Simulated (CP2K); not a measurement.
# TaSeS (P3m1) in CP2K: reference runs, part 3 of 3

CP2K 2026.2.

### Step 11. Single point, PBEsol (atoms moved at random, drawn with an rms of 0.05 Å)

File tases_scf.inp:

```
&GLOBAL
  PROJECT tases_scf
  RUN_TYPE ENERGY_FORCE
  PRINT_LEVEL LOW
&END GLOBAL
&FORCE_EVAL
  METHOD QS
  STRESS_TENSOR ANALYTICAL
  &DFT
    BASIS_SET_FILE_NAME BASIS_MOLOPT_UZH
    POTENTIAL_FILE_NAME POTENTIAL_UZH
    &MGRID
      CUTOFF 450
      REL_CUTOFF 60
      NGRIDS 5
    &END MGRID
    &QS
      METHOD GPW
      EPS_DEFAULT 1.0E-10
    &END QS
    &KPOINTS
      SCHEME MONKHORST-PACK 9 9 4
      GAMMA_CENTERED T
      SYMMETRY T
      SYMMETRY_BACKEND SPGLIB
    &END KPOINTS
    &SCF
      SCF_GUESS ATOMIC
      EPS_SCF 1.0E-6
      MAX_SCF 100
      ADDED_MOS 15
      CHOLESKY OFF
      EPS_EIGVAL 1.0E-7
      &DIAGONALIZATION ON
        ALGORITHM STANDARD
      &END DIAGONALIZATION
      &MIXING ON
        METHOD BROYDEN_MIXING
        ALPHA 0.4
        BETA 1.5
        NBUFFER 8
      &END MIXING
      &SMEAR ON
        METHOD FERMI_DIRAC
        ELECTRONIC_TEMPERATURE [K] 580.226
      &END SMEAR
    &END SCF
    &XC
      &XC_FUNCTIONAL
        &GGA_X_PBE_SOL
        &END GGA_X_PBE_SOL
        &GGA_C_PBE_SOL
        &END GGA_C_PBE_SOL
      &END XC_FUNCTIONAL
    &END XC
    &PRINT
      &KPOINTS ON
      &END KPOINTS
      &MULLIKEN ON
      &END MULLIKEN
      &MO ON
        ENERGIES T
        OCCUPATION_NUMBERS T
        &EACH
          QS_SCF 0
        &END EACH
        ADD_LAST NUMERIC
      &END MO
      &LOWDIN ON
      &END LOWDIN
      &HIRSHFELD ON
        SHAPE_FUNCTION DENSITY
      &END HIRSHFELD
      &E_DENSITY_CUBE ON
        STRIDE 1
      &END E_DENSITY_CUBE
      &V_HARTREE_CUBE ON
        STRIDE 1
      &END V_HARTREE_CUBE
      &ELF_CUBE ON
        STRIDE 1
      &END ELF_CUBE
    &END PRINT
  &END DFT
  &SUBSYS
    &CELL
      A 3.4333277683 0.0000000000 0.0000000000
      B -1.7166638842 2.9733490669 0.0000000000
      C 0.0000000000 0.0000000000 6.3999500000
      PERIODIC XYZ
    &END CELL
    &COORD
      SCALED
      Ta  0.0231780000 0.0158180000 0.0108960000
      Se  0.6601380000 0.3341010000 0.7466250000
      S   0.3371110000 0.6754770000 0.2485320000
    &END COORD
    &KIND Ta
      BASIS_SET TZVP-MOLOPT-PBE-GTH-q13
      POTENTIAL GTH-PBE-q13
    &END KIND
    &KIND Se
      BASIS_SET TZVP-MOLOPT-PBE-GTH-q6
      POTENTIAL GTH-PBE-q6
    &END KIND
    &KIND S
      BASIS_SET TZVP-MOLOPT-PBE-GTH-q6
      POTENTIAL GTH-PBE-q6
    &END KIND
    &PRINT
      &ATOMIC_COORDINATES ON
      &END ATOMIC_COORDINATES
      &CELL ON
      &END CELL
      &SYMMETRY ON
      &END SYMMETRY
    &END PRINT
  &END SUBSYS
  &PRINT
    &FORCES ON
    &END FORCES
    &STRESS_TENSOR ON
    &END STRESS_TENSOR
  &END PRINT
&END FORCE_EVAL
```

Potentials or basis: POTENTIAL_UZH Ta GTH-PBE-q13, Se GTH-PBE-q6, S GTH-PBE-q6; TZVP-MOLOPT-PBE-GTH basis.

On the command line:

```sh
OMP_NUM_THREADS=1 cp2k.psmp -i tases_scf.inp -o tases_scf.out
```

tases_scf.out:

```text

 CP2K| version string:                                       CP2K version 2026.2
 CP2K| Input file name                                             tases_scf.inp

 GLOBAL| Force Environment number                                              1
 GLOBAL| Basis set file name                                    BASIS_MOLOPT_UZH
 GLOBAL| Potential file name                                       POTENTIAL_UZH
 GLOBAL| MM Potential file name                                     MM_POTENTIAL
 GLOBAL| Coordinate file name                                      __STD_INPUT__
 GLOBAL| Method name                                                        CP2K
 GLOBAL| Project name                                                  tases_scf
 GLOBAL| Run type                                                   ENERGY_FORCE
 GLOBAL| FFT library                                                       FFTW3
[... 8 lines left out ...]
 GLOBAL| CPU model name                                                  UNKNOWN

 CELL| Volume [angstrom^3]:                                            65.333774
 CELL| Vector a [angstrom]:       3.433     0.000     0.000   |a| =     3.433328
 CELL| Vector b [angstrom]:      -1.717     2.973     0.000   |b| =     3.433328
 CELL| Vector c [angstrom]:       0.000     0.000     6.400   |c| =     6.399950
 CELL| Angle (b,c), alpha [degree]:                                    90.000000
 CELL| Angle (a,c), beta  [degree]:                                    90.000000
 CELL| Angle (a,b), gamma [degree]:                                   120.000000
 CELL| Numerically orthorhombic:                                              NO
 CELL| Periodicity                                                           XYZ

 CELL_REF| Volume [angstrom^3]:                                        65.333774
 CELL_REF| Vector a [angstrom     3.433     0.000     0.000   |a| =     3.433328
[... 668 lines left out ...]
      1       Ta     1      13.000         12.822                         0.178
      2       Se     2       6.000          6.058                        -0.058
      3       S      3       6.000          6.120                        -0.120

  Total Charge                                                            0.000
 !-----------------------------------------------------------------------------!

 LOWDIN POPULATION ANALYSIS

 #  Atom  Element  Kind  Atomic population                           Net charge
       1     Ta       1         14.265909                             -1.265909
       2     Se       2          5.299702                              0.700298
       3     S        3          5.434389                              0.565611
 # Total charge                             25.000000                 -0.000000

               ----- ELF is computed on the real space grid -----

 ELF is written in Cube    file format to the file:

 tases_scf-ELF_S1-1_0.cube

 ENERGY| Total FORCE_EVAL ( QS ) energy [hartree]            -77.799745035256407

 FORCES| Atomic forces [hartree/bohr]
 FORCES|   Atom     x               y               z               |f|
 FORCES|      1 -9.09328840E-03 -4.47232145E-03  9.58820051E-03   1.39507398E-02
 FORCES|      2  6.10065913E-03  3.92631163E-03  1.08637659E-03   7.33581480E-03
 FORCES|      3  2.99290596E-03  5.49300441E-04 -1.06898498E-02   1.11144998E-02
 FORCES| Sum     2.76685767E-07  3.29061472E-06 -1.52727293E-05
 FORCES| Total atomic force                                       1.56256507E-05

 STRESS| Analytical stress tensor [bar]
 STRESS|                        x                   y                   z
 STRESS|      x       -3.46743254627E+04   2.96426110458E+03  -7.17624883805E+03
 STRESS|      y        2.96426110458E+03  -4.03079849723E+04  -7.15542612429E+03
 STRESS|      z       -7.17624883805E+03  -7.15542612429E+03  -3.21263921667E+04
 STRESS| 1/3 Trace                                            -3.57029008672E+04
 STRESS| Determinant                                          -4.04636759728E+13

 STRESS| Eigenvectors and eigenvalues of the analytical stress tensor [bar]
 STRESS|                        1                   2                   3
 STRESS| Eigenvalues  -4.46276336052E+04  -3.95637228416E+04  -2.29173461548E+04
 STRESS|      x           0.159613242541     -0.820397556063     -0.549064170031
 STRESS|      y           0.814475034626      0.423721892781     -0.396346030066
 STRESS|      z           0.557811823805     -0.383936983870      0.735824953124
```

Run time: 52 s. Hardware: 1 thread of Arm Neoverse V2, shared host; peak memory 0.37 GiB.

Results:

| Item | Value |
| --- | --- |
| Free energy | -2117.0387 eV |
| Pressure | -3.6 GPa |
| Largest force | 0.717 eV/Å |
| Band gap on the k mesh | none (metal or under the smearing width) |
| Mulliken charges | Ta -0.09; Se +0.16; S -0.07 e |
| Hirshfeld charges | Ta +0.18; Se -0.06; S -0.12 e |

Forces on the atoms (eV/Å):
```
Ta  -0.468 -0.230  0.493
Se   0.314  0.202  0.056
S    0.154  0.028 -0.550
```

Levels at points of the mesh, in eV from the Fermi level:
| k point | band 10 | band 11 | band 12 | band 13 | band 14 | band 15 | band 16 | band 17 |
| --- | --- | --- | --- | --- | --- | --- | --- | --- |
| (0.00, 0.00, 0.00) | -1.50 | -0.43 | -0.39 | 0.04 | 0.32 | 0.42 | 3.79 | 3.83 |
| (0.00, 0.00, 0.50) | -3.26 | -0.47 | -0.47 | 0.28 | 0.38 | 0.82 | 4.06 | 4.07 |

Caveat: Mulliken charges move with the basis; the potentials were made for another functional, which shifts forces and pressure; the basis of atomic orbitals isn't converged, which shifts pressures, moduli and gaps. The run has no spin-orbit coupling, so splittings on Ta are missing.

### Step 12. Overview

```tsv
task	cell	NGRIDS	gap on the mesh (eV)	pressure (GPa)	largest force (eV/Å)
single point	as given	4	none	-3.7	0.38
equation of state	as given	4	-	-	-
single point	atoms moved at random, drawn with an rms of 0.05 Å	5	none	-3.6	0.72
```

Alike in all rows: level PBEsol; potentials or basis POTENTIAL_UZH Ta GTH-PBE-q13, Se GTH-PBE-q6, S GTH-PBE-q6; TZVP-MOLOPT-PBE-GTH basis; no spin polarisation; k mesh 9 × 9 × 4; smearing fermi-dirac 0.05 eV.

Caveats: the potentials were made for another functional, which shifts forces and pressure; the basis of atomic orbitals isn't converged, which shifts pressures, moduli and gaps; this functional lacks dispersion, which binds the layers, so the pressure and a relaxed spacing across them are unreliable (some runs).

Total energies depend on the potentials used, so only differences within one code and one set of settings carry meaning.
